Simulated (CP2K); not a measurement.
# ReSe2 in CP2K: the effect of functional

The system is ReSe2.

```
CELL_PARAMETERS angstrom
6.60650 0.00000 0.00000
-3.25054 5.88107 0.00000
-1.73319 -1.20207 6.38798
ATOMIC_POSITIONS crystal
Re 0.25260 0.69730 0.50570
Re 0.74740 0.30270 0.49430
Re 0.69620 0.69800 0.50630
Re 0.30380 0.30200 0.49370
Se 0.01070 0.87790 0.29110
Se 0.98930 0.12210 0.70890
Se 0.01700 0.63800 0.77800
Se 0.98300 0.36200 0.22200
Se 0.51250 0.64000 0.77720
Se 0.48750 0.36000 0.22280
Se 0.51070 0.87790 0.29110
Se 0.48930 0.12210 0.70890
```

Alike in all runs:

- Program: CP2K 2026.2
- Potentials or basis: POTENTIAL_UZH Re GTH-PBE-q15, Se GTH-PBE-q6; DZVP-MOLOPT-PBE-GTH basis
- Density cutoff: 9184 eV
- k mesh: 4 × 4 × 3
- Occupations: fermi-dirac, width 0.05 eV
- Spin: no spin polarisation

Task: One run gave: gap on the mesh 0.75 eV; pressure 7.8 GPa; largest force 3.37 eV/Å. Which functional did it use?
A. rev-vdW-DF2
B. LDA
C. PBEsol
D. TPSS
E. WC

Result: D.

```tsv
functional	gap on the mesh (eV)	pressure (GPa)	largest force (eV/Å)
PBE	0.72	8.1	3.18
LDA	0.68	3.5	3.02
PBEsol	0.70	4.6	3.04
WC	0.70	5.2	3.11
revPBE	0.73	9.3	3.16
rev-vdW-DF2	0.72	7.5	3.41
TPSS	0.75	7.8	3.37
```

Caveats: spin-orbit coupling is left out, which moves the levels of the heavy elements; the basis of atomic orbitals isn't converged, which shifts pressures, moduli and gaps; the potentials were made for another functional, which shifts forces and pressure (some runs); an odd mesh through Γ misses points on the zone boundary, where band edges often lie (some runs); forces of over 1 eV/Å show positions far from the minimum, so gaps and moduli don't describe the material at rest (some runs).

Wall times with 12 atoms in the input: LDA band structure, 96 s; PBE single point, 99 s; PBEsol band structure, 1.7 min; WC single point, 1.7 min; revPBE single point, 1.8 min; rev-vdW-DF2 single point, 2 min; TPSS band structure, 4.7 min. They ran on one thread of Arm Neoverse V2. Launch command of the longest: `OMP_NUM_THREADS=1 cp2k.psmp -i rese2_bands.inp -o rese2_bands.out`. This isn't a like-for-like benchmark. The hosts were shared with other jobs.
